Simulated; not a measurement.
BW2:

```xyz
6
Lattice="-2.7840 2.7840 2.3720 2.7840 -2.7840 2.3720 2.7840 2.7840 -2.3720" Properties=species:S:1:pos:R:3 pbc="T T T"
W     0.9421    1.8419    2.3720
W     1.8419   -0.9421    2.3720
W     1.8419    0.9421    0.0000
W     0.9421    3.7261    0.0000
B     0.0000    0.0000    3.5580
B     0.0000    0.0000    1.1860
```

Program: an electronic-structure code. Alike in all runs: task band structure; potentials or basis built-in PAW; no spin polarisation; cell as given; k mesh 5 × 5 × 5; smearing fermi-dirac 0.05 eV.

Problem. Order these runs on this cell by their pressure, lowest first.
A. level BLYP; cutoff (eV) 420
B. level PBEsol; cutoff (eV) 420
C. level LDA; cutoff (eV) 420
D. level revPBE; cutoff (eV) 420
E. level r2SCAN; cutoff (eV) 500

Solution. C (-9.2 GPa), B (-3.4 GPa), E (0.2 GPa), D (7.7 GPa), A (15.4 GPa).

Caveats: the PAW data sets come from PBE, with cores solved anew for the run's functional, which leaves a small shift of forces and pressure.

Runs at the PBE level aren't shown here.

Run times: 5 timed runs behind this (inputs of 6 atoms) needed 12 to 25 s of wall time each (median 19 s), on 2 threads of Arm Neoverse N1. For example: PBEsol band structure, 12 s; r2SCAN band structure, 25 s. Each time covers all that its run computed. The hosts were shared with other jobs. The program was a development build.
